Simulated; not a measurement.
# K2PdCl4: the cell at several levels of theory

Cell and atoms of the known phase of K2PdCl4 (P4/mmm) with 7 atoms a cell are relaxed in turn with PBE and r2SCAN.

The runs shown are made with an electronic-structure code. PAW datasets, plane waves, zero pressure. (Simulation; spin polarisation is off.)

## (1) The cell

The symmetry is P4/mmm (No. 123, tetragonal); a = 7.026 Å, c = 4.080 Å in the conventional setting, 28.77 Å³ an atom. Around K lie 8 Cl at 3.22 Å; around Pd lie 4 Cl at 2.31 Å; around Cl lie 1 Pd at 2.31 Å and 4 K at 3.22 Å.

Coordinates:

```
CELL_PARAMETERS angstrom
7.02590 0.00000 0.00000
0.00000 7.02590 0.00000
0.00000 0.00000 4.07970
ATOMIC_POSITIONS crystal
K 0.00000 0.50000 0.50000
K 0.50000 0.00000 0.50000
Pd 0.00000 0.00000 0.00000
Cl 0.23214 0.23214 0.00000
Cl 0.76786 0.23214 0.00000
Cl 0.76786 0.76786 0.00000
Cl 0.23214 0.76786 0.00000
```

## (2) PBE: cell and atoms

input.yaml

```yaml
crystal:
  lattice:
    - [7.0259, 0.0, 0.0]
    - [0.0, 7.0259, 0.0]
    - [0.0, 0.0, 4.0797]
  atoms:
    - { symbol: K, position: [0.0, 0.5, 0.5] }
    - { symbol: K, position: [0.5, 0.0, 0.5] }
    - { symbol: Pd, position: [0.0, 0.0, 0.0] }
    - { symbol: Cl, position: [0.23214, 0.23214, 0.0] }
    - { symbol: Cl, position: [0.76786, 0.23214, 0.0] }
    - { symbol: Cl, position: [0.76786, 0.76786, 0.0] }
    - { symbol: Cl, position: [0.23214, 0.76786, 0.0] }
kpoints:
  mp_grid: { grid: [4, 4, 6] }
hamiltonian:
  xc: pbe
scf:
  occupations: { method: fermi_dirac, width: 0.02 }
relax:
  f_tol: 0.005
  cell: {}
```

Run with:

```console
$ dft run input.yaml --threads 2 --pin off --max-ram 29491MiB --backend cpu --events-out ev --progress --plain --runs-dir out
```

Log:

```text
Engine: dft, x86_64-unknown-linux-gnu
Pseudopotentials: kind: paw
Pseudopotential: K, paw, valence charge 9, recommended cutoff 420 eV (normal), K.paw
Pseudopotential: Pd, paw, valence charge 18, recommended cutoff 420 eV (normal), Pd.paw
Pseudopotential: Cl, paw, valence charge 7, recommended cutoff 420 eV (normal), Cl.paw
Functional definition: PBE
  parameter kappa = 0.804
  parameter beta = 0.06672455060314922
  exchange = pbe_x(kappa = kappa, mu = beta*pi^2/3)
  correlation = pbe_c(beta = beta)
Crystal: 7 atoms, lattice volume = 201.387 Å³
Basis set: ecut = 420 eV, 3945 PW (Γ), exchange–correlation on 96×96×60 points (8 copies of the dense FFT grid, shifted against one another)
Bands: 39, of which v1, the nominal top of the filled ones, is band 32 counted from 1 (31 counted from 0)
Symmetry: 16 space group operations
Space group: P4/mmm (ITA 123), of the structure as read, at distance tolerance 5.9e-5 Å
k-points: 24 of 96
Non-local potential: K, projectors of the file, l = 0: 3, l = 1: 2, l = 2: 2
Non-local potential: Pd, projectors of the file, l = 0: 2, l = 1: 2, l = 2: 2, l = 3: 1
Non-local potential: Cl, projectors of the file, l = 0: 2, l = 1: 2, l = 2: 2
PAW form: soft (Blöchl's): semilocal exchange-correlation on the pseudo side does not see the compensation charge
PAW one-centre angular grid: K, 110 points (default); XC on 64 Gauss nodes
PAW one-centre angular grid: Pd, 590 points (default); XC on 64 Gauss nodes
PAW one-centre angular grid: Cl, 110 points (default); XC on 64 Gauss nodes
Initial density: superposition of atomic densities (neutral atoms: chi_scale 0, normalization atom), corrected by the library's trained network
Initial wavefunctions: pseudopotential atomic-orbital guess
Functional: x = pbe(κ = 0.804, μ = 0.2195149727645171), c = pbe(β = 0.06672455060314922)
SCF iter   1: F=—  HF=-14376.131428 eV  |F-HF|=—  |Δ(HF+E_count)|=         —  Δρ=7.91e-4  dr2=7.04e-4  ethr=1.77e-3  ⟨swp⟩=8.2  Hψ=4277  notcnv=0  defer=3
preconditioner: auto → Resta (q_TF=auto, 2.254 Å⁻¹)  ε∞=3.3  [insulator: Δε(μ)=1.481 eV  Ē_g=12.363 eV  σ=0.020 eV  W_gap=1.00  n_scr=38 (ndim 8)  ℏωp=18.9 eV  f_vac=0.144  D(μ)=0.00/eV (n_scr^D=0)  ε∞_Penn≈3.3]
SCF iter   2: F=—  HF=-14376.133488 eV  |F-HF|=—  |Δ(HF+E_count)|=   2.06e-3  Δρ=4.47e-4  dr2=1.74e-4  ethr=1.10e-6  ⟨swp⟩=3.0  Hψ=2539  notcnv=0  defer=54
SCF iter   3: F=—  HF=-14376.133631 eV  |F-HF|=—  |Δ(HF+E_count)|=   1.43e-4  Δρ=1.87e-4  dr2=5.14e-5  ethr=2.72e-7  ⟨swp⟩=2.0  Hψ=1398  notcnv=0  defer=54
SCF iter   4: F=—  HF=-14376.133630 eV  |F-HF|=—  |Δ(HF+E_count)|=   1.34e-6  Δρ=1.10e-4  dr2=2.60e-5  ethr=8.04e-8  ⟨swp⟩=2.0  Hψ=1672  notcnv=0  defer=54
SCF iter   5: F=—  HF=-14376.133629 eV  |F-HF|=—  |Δ(HF+E_count)|=   9.05e-7  Δρ=2.67e-5  dr2=2.69e-6  ethr=4.05e-8  ⟨swp⟩=2.0  Hψ=1626  notcnv=0  defer=54
SCF iter   6: F=—  HF=-14376.133629 eV  |F-HF|=—  |Δ(HF+E_count)|=   2.35e-7  Δρ=5.71e-6  dr2=1.56e-7  ethr=4.20e-9  ⟨swp⟩=2.0  Hψ=1220  notcnv=0  defer=54
SCF iter   7: F=-14376.133629 eV  HF=-14376.133629 eV  |F-HF|=7.83e-9  |Δ(HF+E_count)|=   2.89e-8  Δρ=1.67e-6  dr2=1.05e-8  ethr=1.56e-10  ⟨swp⟩=4.0  Hψ=3062  notcnv=0
SCF 1 converged in 7 iterations: F = -14376.133629 eV  dr2 = 1.05e-8
relax step   1: F+E_penalty+E_count = -14376.13362903 eV  Δ(F+E_penalty+E_count) = +0.000e0 eV  max|allowed force component| = 1.434e-1 eV/Å  Δτ_max = 0.0000 Å  P = +1.500 GPa  Ω = 201.387 Å³  (7 SCF iters, dr2 threshold 1.00e-7 eV, accepted)
Crystal: 7 atoms, lattice volume = 209.814 Å³
Basis set: ecut = 420 eV, 4065 PW (Γ), exchange–correlation on 96×96×60 points (8 copies of the dense FFT grid, shifted against one another)
Initial density: handed on by an earlier stage of this run
Initial wavefunctions: those handed on with the density
iter 1 solved again at ethr=2.64e-5 eV; its pass at ethr=3.10e-3 eV (dr2=1.69e-2 eV) is discarded
SCF iter   1: F=—  HF=-14376.184589 eV  |F-HF|=—  |Δ(HF+E_count)|=         —  Δρ=2.18e-3  dr2=1.82e-2  ethr=2.64e-5  ⟨swp⟩=3.0  Hψ=4700  notcnv=0
preconditioner: auto → Resta (q_TF=auto, 2.238 Å⁻¹)  ε∞=3.3  [insulator: Δε(μ)=1.467 eV  Ē_g=12.248 eV  σ=0.020 eV  W_gap=1.00  n_scr=38 (ndim 8)  ℏωp=18.5 eV  f_vac=0.159  D(μ)=0.00/eV (n_scr^D=0)  ε∞_Penn≈3.3]
SCF iter   2: F=—  HF=-14376.180311 eV  |F-HF|=—  |Δ(HF+E_count)|=   4.28e-3  Δρ=1.35e-3  dr2=5.08e-3  ethr=2.64e-5  ⟨swp⟩=3.8  Hψ=1816  notcnv=0
SCF iter   3: F=—  HF=-14376.179004 eV  |F-HF|=—  |Δ(HF+E_count)|=   1.31e-3  Δρ=6.41e-4  dr2=2.01e-3  ethr=7.94e-6  ⟨swp⟩=2.2  Hψ=1491  notcnv=0
SCF iter   4: F=—  HF=-14376.178148 eV  |F-HF|=—  |Δ(HF+E_count)|=   8.56e-4  Δρ=1.96e-4  dr2=1.54e-4  ethr=3.13e-6  ⟨swp⟩=2.4  Hψ=1540  notcnv=0
SCF iter   5: F=—  HF=-14376.178044 eV  |F-HF|=—  |Δ(HF+E_count)|=   1.04e-4  Δρ=5.19e-5  dr2=8.46e-6  ethr=2.41e-7  ⟨swp⟩=2.6  Hψ=1486  notcnv=0
SCF iter   6: F=-14376.178041 eV  HF=-14376.178042 eV  |F-HF|=4.53e-7  |Δ(HF+E_count)|=   2.47e-6  Δρ=1.27e-5  dr2=5.13e-7  ethr=1.09e-9  ⟨swp⟩=3.3  Hψ=3839  notcnv=0
SCF 2 converged in 6 iterations: F = -14376.178041 eV  dr2 = 5.13e-7
relax step   2: F+E_penalty+E_count = -14376.17804124 eV  Δ(F+E_penalty+E_count) = -4.441e-2 eV  max|allowed force component| = 3.133e-2 eV/Å  Δτ_max = 0.0130 Å  P = +0.512 GPa  Ω = 209.814 Å³  energy of the carried Pulay correction = -5.567e-4 eV  (6 SCF iters, dr2 threshold 7.00e-7 eV, accepted)
Crystal: 7 atoms, lattice volume = 215.830 Å³
Basis set: ecut = 420 eV, 4171 PW (Γ), exchange–correlation on 96×96×60 points (8 copies of the dense FFT grid, shifted against one another)
iter 1 solved again at ethr=1.21e-5 eV; its pass at ethr=3.10e-3 eV (dr2=7.73e-3 eV) is discarded
SCF iter   1: F=—  HF=-14376.190148 eV  |F-HF|=—  |Δ(HF+E_count)|=         —  Δρ=1.53e-3  dr2=8.37e-3  ethr=1.21e-5  ⟨swp⟩=3.0  Hψ=4651  notcnv=0
preconditioner: auto → Resta (q_TF=auto, 2.228 Å⁻¹)  ε∞=3.2  [insulator: Δε(μ)=1.473 eV  Ē_g=12.185 eV  σ=0.020 eV  W_gap=1.00  n_scr=38 (ndim 8)  ℏωp=18.2 eV  f_vac=0.168  D(μ)=0.00/eV (n_scr^D=0)  ε∞_Penn≈3.2]
SCF iter   2: F=—  HF=-14376.188132 eV  |F-HF|=—  |Δ(HF+E_count)|=   2.02e-3  Δρ=9.08e-4  dr2=2.42e-3  ethr=1.21e-5  ⟨swp⟩=3.1  Hψ=1709  notcnv=0
SCF iter   3: F=—  HF=-14376.187503 eV  |F-HF|=—  |Δ(HF+E_count)|=   6.30e-4  Δρ=4.55e-4  dr2=9.66e-4  ethr=3.79e-6  ⟨swp⟩=2.5  Hψ=1544  notcnv=0
SCF iter   4: F=—  HF=-14376.187103 eV  |F-HF|=—  |Δ(HF+E_count)|=   4.00e-4  Δρ=1.31e-4  dr2=7.53e-5  ethr=1.51e-6  ⟨swp⟩=2.4  Hψ=1515  notcnv=0
SCF iter   5: F=—  HF=-14376.187026 eV  |F-HF|=—  |Δ(HF+E_count)|=   7.65e-5  Δρ=3.29e-5  dr2=4.03e-6  ethr=1.18e-7  ⟨swp⟩=2.9  Hψ=1607  notcnv=0
SCF iter   6: F=-14376.187025 eV  HF=-14376.187025 eV  |F-HF|=2.19e-7  |Δ(HF+E_count)|=   1.30e-6  Δρ=8.31e-6  dr2=2.17e-7  ethr=1.03e-9  ⟨swp⟩=4.0  Hψ=3186  notcnv=0
SCF 3 converged in 6 iterations: F = -14376.187025 eV  dr2 = 2.17e-7
relax step   3: F+E_penalty+E_count = -14376.18702456 eV  Δ(F+E_penalty+E_count) = -8.983e-3 eV  max|allowed force component| = 5.430e-3 eV/Å  Δτ_max = 0.0124 Å  P = +0.064 GPa  Ω = 215.830 Å³  energy of the carried Pulay correction = -9.404e-4 eV  (6 SCF iters, dr2 threshold 6.60e-7 eV, accepted)
Crystal: 7 atoms, lattice volume = 216.696 Å³
Basis set: ecut = 420 eV, 4195 PW (Γ), exchange–correlation on 96×96×60 points (8 copies of the dense FFT grid, shifted against one another)
iter 1 solved again at ethr=2.51e-7 eV; its pass at ethr=3.10e-3 eV (dr2=1.61e-4 eV) is discarded
SCF iter   1: F=—  HF=-14376.187339 eV  |F-HF|=—  |Δ(HF+E_count)|=         —  Δρ=2.52e-4  dr2=2.59e-4  ethr=2.51e-7  ⟨swp⟩=3.0  Hψ=4782  notcnv=0
preconditioner: auto → Resta (q_TF=auto, 2.226 Å⁻¹)  ε∞=3.2  [insulator: Δε(μ)=1.475 eV  Ē_g=12.177 eV  σ=0.020 eV  W_gap=1.00  n_scr=38 (ndim 8)  ℏωp=18.2 eV  f_vac=0.169  D(μ)=0.00/eV (n_scr^D=0)  ε∞_Penn≈3.2]
SCF iter   2: F=—  HF=-14376.187285 eV  |F-HF|=—  |Δ(HF+E_count)|=   5.38e-5  Δρ=1.59e-4  dr2=6.87e-5  ethr=2.51e-7  ⟨swp⟩=2.0  Hψ=1680  notcnv=0
SCF iter   3: F=—  HF=-14376.187214 eV  |F-HF|=—  |Δ(HF+E_count)|=   7.10e-5  Δρ=5.90e-5  dr2=1.93e-5  ethr=1.07e-7  ⟨swp⟩=2.0  Hψ=1322  notcnv=0
SCF iter   4: F=—  HF=-14376.187204 eV  |F-HF|=—  |Δ(HF+E_count)|=   9.91e-6  Δρ=2.26e-5  dr2=3.76e-6  ethr=3.01e-8  ⟨swp⟩=2.0  Hψ=1333  notcnv=0
SCF iter   5: F=—  HF=-14376.187202 eV  |F-HF|=—  |Δ(HF+E_count)|=   1.87e-6  Δρ=4.85e-6  dr2=2.11e-7  ethr=5.87e-9  ⟨swp⟩=2.1  Hψ=1381  notcnv=0
SCF iter   6: F=-14376.187202 eV  HF=-14376.187202 eV  |F-HF|=6.65e-9  |Δ(HF+E_count)|=   1.03e-7  Δρ=1.09e-6  dr2=7.42e-9  ethr=3.09e-11  ⟨swp⟩=3.0  Hψ=3807  notcnv=0
SCF 4 converged in 6 iterations: F = -14376.187202 eV  dr2 = 7.42e-9
relax step   4: F+E_penalty+E_count = -14376.18720225 eV  Δ(F+E_penalty+E_count) = -1.777e-4 eV  max|allowed force component| = 7.963e-4 eV/Å  Δτ_max = 0.0003 Å  P = -0.002 GPa  Ω = 216.696 Å³  energy of the carried Pulay correction = -9.947e-4 eV  (6 SCF iters, dr2 threshold 1.98e-8 eV, accepted)
Initial wavefunctions: pseudopotential atomic-orbital guess (no wavefunctions were taken with the density)
iter 1 solved again at ethr=3.18e-7 eV; its pass at ethr=3.10e-3 eV (dr2=2.03e-4 eV) is discarded
SCF iter   1: F=—  HF=-14376.186827 eV  |F-HF|=—  |Δ(HF+E_count)|=         —  Δρ=1.37e-4  dr2=2.70e-6  ethr=3.18e-7  ⟨swp⟩=3.6  Hψ=7049  notcnv=0
preconditioner: auto → Resta (q_TF=auto, 2.226 Å⁻¹)  ε∞=3.2  [insulator: Δε(μ)=1.472 eV  Ē_g=12.172 eV  σ=0.020 eV  W_gap=1.00  n_scr=38 (ndim 8)  ℏωp=18.2 eV  f_vac=0.169  D(μ)=0.00/eV (n_scr^D=0)  ε∞_Penn≈3.2]
SCF iter   2: F=—  HF=-14376.187780 eV  |F-HF|=—  |Δ(HF+E_count)|=   9.53e-4  Δρ=6.78e-5  dr2=5.38e-7  ethr=4.22e-9  ⟨swp⟩=2.9  Hψ=1900  notcnv=0
SCF iter   3: F=—  HF=-14376.188150 eV  |F-HF|=—  |Δ(HF+E_count)|=   3.70e-4  Δρ=1.01e-5  dr2=1.29e-7  ethr=8.41e-10  ⟨swp⟩=3.0  Hψ=2037  notcnv=0
SCF iter   4: F=—  HF=-14376.188155 eV  |F-HF|=—  |Δ(HF+E_count)|=   5.10e-6  Δρ=5.02e-6  dr2=1.93e-8  ethr=2.02e-10  ⟨swp⟩=2.0  Hψ=1680  notcnv=0
SCF iter   5: F=—  HF=-14376.188157 eV  |F-HF|=—  |Δ(HF+E_count)|=   1.74e-6  Δρ=1.37e-6  dr2=2.32e-9  ethr=3.01e-11  ⟨swp⟩=2.0  Hψ=1312  notcnv=0
SCF iter   6: F=—  HF=-14376.188157 eV  |F-HF|=—  |Δ(HF+E_count)|=   1.44e-7  Δρ=2.29e-7  dr2=3.65e-10  ethr=3.62e-12  ⟨swp⟩=2.0  Hψ=1326  notcnv=0
SCF iter   7: F=-14376.188157 eV  HF=-14376.188157 eV  |F-HF|=1.64e-11  |Δ(HF+E_count)|=  1.86e-10  Δρ=6.06e-8  dr2=1.86e-11  ethr=1.00e-12  ⟨swp⟩=4.2  Hψ=3137  notcnv=0
SCF 5 converged in 7 iterations: F = -14376.188157 eV  dr2 = 1.86e-11
relax step   5: F+E_penalty+E_count = -14376.18815702 eV  Δ(F+E_penalty+E_count) = -9.548e-4 eV  max|allowed force component| = 8.534e-4 eV/Å  Δτ_max = 0.0000 Å  P = -0.001 GPa  Ω = 216.696 Å³  stress off target by 1.87e-2 GPa  SCF on the basis re-selected at this cell (its energy is not comparable with the rows above)  (7 SCF iters)
basis re-selected at this cell: Δ(F+E_penalty+E_count) = -9.548e-4 eV, ΔP = +0.001 GPa vs the last step (what re-selecting the basis moved, of the pressure what is left beyond the Pulay correction that the steps carried, after the strain that the cell walked since its last selection, with what the two solves' SCF thresholds leave and, on support functions, any second-order correction that the steps lacked; it is no measure of the basis error at this ecutwfc). This SCF's stress stands 1.87e-2 GPa from its target on what of the cell is left free (relax.cell.stress_tol is 5.00e-2 GPa) and its largest allowed force component is 8.53e-4 eV/Å (relax.f_tol is 5.00e-3 eV/Å): within both
SCF converged after 7 iterations
Free energy (F): -14376.188157 eV
Harris-Foulkes:  -14376.188157 eV  (|F-HF|=1.64e-11)
Internal energy: -14376.188157 eV  (E = F + TS)
E sigma→0 (E₀):  -14376.188157 eV
Fermi energy:    2.967792 eV
--- Per-component energies (eV) ---
  E_band       = -751.248222
  E_kinetic    = 1664.829841
  E_local      = -6848.783652  (includes V_loc(G=0)·N_el)
  E_nonlocal   = 356.858623
  E_hartree    = 2739.425203
  E_xc         = -866.986688
  E_vxc        = -1028.607106  (∫ρ·V_xc dr)
  E_paw        = -7951.057521  (= ΣΔE_a)
  E_vpaw       = -374.396797  (= ΣTr[D̂ρ^β])
  E_aug_tail   = 0.000566  (compensation charges beyond the density's cutoff)
  E_ewald      = -3470.474529
  E_smearing   = -0.000000  (= −TS)
  E_closure    = 0.000000  (closes the sum)
  Σ components = -14376.188157   (vs F -14376.188157, Δ=0.00e0)
--- Forces (eV/Å), atoms counted from 1 ---
  atom   1  K      0.00000000     0.00000000     0.00000000
  atom   2  K      0.00000000    -0.00000000     0.00000000
  atom   3  Pd    -0.00000000     0.00000000     0.00000000
  atom   4  Cl    -0.00085336    -0.00085336     0.00000000
  atom   5  Cl     0.00085336    -0.00085336     0.00000000
  atom   6  Cl     0.00085336     0.00085336     0.00000000
  atom   7  Cl    -0.00085336     0.00085336    -0.00000000
  max |Σ_I F_I| component: 3.47e-18 eV/Å
--- Stress (GPa, compression-positive) ---
       -0.010330      -0.000000       0.000000
       -0.000000      -0.010330      -0.000000
        0.000000      -0.000000       0.018680
  P = ⅓ Tr σ = -0.0007 GPa (-0.007 kbar)
--- Relaxed structure (4 steps of the walk, 4 accepted, 1 SCFs on fresh bases) ---
  F+E_penalty+E_count = -14376.18815702 eV   max|allowed force component| = 8.534e-4 eV/Å   (the final SCF, on the basis selected at the relaxed cell)
  cell:  # Å, volume = 216.6965 Å³
    - [7.173843000873892, 2.4527917094569253e-34, 1.289519170780663e-34]
    - [2.4527917094569253e-34, 7.173843000873892, 7.574797926264034e-35]
    - [7.451143542868606e-34, 4.3984262656427474e-35, 4.210640223215444]
  atoms:
    - { symbol: K, position: [3.416976304718529e-20, 0.5, 0.5] }
    - { symbol: K, position: [0.5, 1.0526491519374882e-19, 0.5] }
    - { symbol: Pd, position: [3.416976304718523e-20, 1.0526491519374793e-19, -2.7818785767151465e-35] }
    - { symbol: Cl, position: [0.22955705974282153, 0.22955705974282153, 2.7002135806183907e-36] }
    - { symbol: Cl, position: [0.7704429402571786, 0.22955705974282153, -7.991315021274049e-35] }
    - { symbol: Cl, position: [0.7704429402571786, 0.7704429402571786, -4.4507422872729545e-35] }
    - { symbol: Cl, position: [0.22955705974282153, 0.7704429402571786, -2.090360464605558e-35] }
```

Wall time 19 s (2 threads of AMD EPYC 7R13 (Zen 3), shared host); peak memory 0.7 GiB.

The steps:

```
step  energy change (meV/atom)  largest force (eV/Å)  pressure (GPa)  volume (Å³/atom)
   1                       0.0                0.1434            1.50            28.770
   2                      -6.3                0.0313            0.51            29.973
   3                      -7.6                0.0054            0.06            30.833
   4                      -7.7                0.0008            0.00            30.957
   5                      -7.8                0.0009            0.00            30.957
```

Step 5 solves the same cell on a plane-wave basis chosen anew, so the energy can jump there without a move.

The table lists every geometry solved, with passes on a fresh basis, whose energies don't compare exactly with the rows above.

|  | before | after | change |
| --- | --- | --- | --- |
| a (Å) | 7.026 | 7.174 | +2.11 % |
| c (Å) | 4.080 | 4.211 | +3.21 % |
| volume (Å³/atom) | 28.770 | 30.957 | +7.60 % |
| shortest distance (Å) | 2.307 | 2.329 | +0.97 % |
| space group | P4/mmm | P4/mmm | same |

(Part 1 of 2 ends here.)
